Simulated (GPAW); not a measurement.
Crystal: SnS2 (Berndtite-2T).

```
Sn S
1.0
     3.63900    0.00000    0.00000
    -1.81950    3.15147    0.00000
     0.00000    0.00000    5.86800
Sn S
1 2
Cartesian
  0.0000 0.0000 0.0000
  1.8195 1.0505 4.4010
  0.0000 2.1010 1.4670
```

Base run:

```yaml
Program: GPAW 26.7.0
Functional: BEEF-vdW
Potentials_or_basis: GPAW PAW data sets (gpaw-data 1.2.1)
Cutoff: 600 eV
Basis: pw
k_mesh: 6 × 6 × 3
Occupations: fermi-dirac, width 0.05 eV
Spin: spin-orbit coupling, no magnetisation
```

Its results: band gap on the k mesh 1.57 eV, indirect (least direct gap 2.11 eV); largest force 0.272 eV/Å.

Task: The run is repeated on the same cell with these changes: functional from BEEF-vdW to PBE. What comes out?

Result: Band gap on the k mesh 1.43 eV, indirect (least direct gap 1.97 eV); largest force 0.199 eV/Å.

Caveats: spin-orbit coupling was added after a scalar SCF, so levels and gaps hold it while energy, forces, pressure and moments don't; this program's spin-orbit splittings come out too wide for heavy elements; the PAW data sets were made with another functional, which shifts forces and pressure a little (some runs).

Wall time of the runs with 3 atoms in the input: PBE band structure, 60 s; BEEF-vdW band structure, 61 s. They ran on one thread of Intel Xeon Platinum 8488C (Sapphire Rapids). This isn't a like-for-like benchmark. The hosts were shared with other jobs.
